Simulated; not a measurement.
# Property card for Co$_{3}$Sn$_{2}$S$_{2}$

Computed with an electronic-structure code, DFT r2SCAN, scalar-relativistic, plane waves, PAW.

Settings: cutoff 500 eV, Γ-centred mesh 12×12×12 on the computed 7-atom cell, Gaussian smearing of 0.10 eV; collinear spin from starting moments 0.48 0.48 0.48 0 0 0 0 μB.

The structure is relaxed at this level of theory with its symmetry kept. Whether it is the stable form of this composition wasn't checked.

```yaml
crystal:
  lattice:
    - [2.68008, 1.54734, 4.33817]
    - [-2.68008, 1.54734, 4.33817]
    - [0.00000, -3.09468, 4.33817]
  atoms:
    - { symbol: Co, position: [0.00000, 0.00000, 0.50000] }
    - { symbol: Co, position: [0.50000, 0.00000, 0.00000] }
    - { symbol: Co, position: [0.00000, 0.50000, 0.00000] }
    - { symbol: Sn, position: [0.50000, 0.50000, 0.50000] }
    - { symbol: Sn, position: [0.00000, 0.00000, 0.00000] }
    - { symbol: S, position: [0.28052, 0.28052, 0.28052] }
    - { symbol: S, position: [0.71948, 0.71948, 0.71948] }
```

```json
{
  "Space group": "R-3m (No. 166)",
  "Volume per atom": "15.42 Å³",
  "Formation energy from the elements' standard states (uncorrected)": "-0.299 eV/atom",
  "Generalised Kohn–Sham band gap": "none (metal)",
  "Density of states at the Fermi level": "1.24 states/eV per cell",
  "Löwdin character within 0.5 eV of the Fermi level": "Co 3d 65 %, S 3p 14 %, Sn 5p 10 %",
  "Bader charges (e)": "Co (3 in the cell) 0.08, Sn (1 in the cell) 0.64, Sn (1 in the cell) 0.67, S (2 in the cell) -0.78",
  "Total moment": "1.00 μB per cell",
  "Site moments (μB; atoms counted from 1 over the whole cell)": "Co (atom 1) 0.44, Co (atom 2) 0.44, Co (atom 3) 0.44"
}
```

The state reached may not be the lowest one. Moments started parallel, and an antiferromagnetic order may lie lower.

Only this magnetic start was tried.

Cost: 1 run of about 7.5 core-minutes, on Intel Xeon 6975P-C (Granite Rapids) (shared hosts).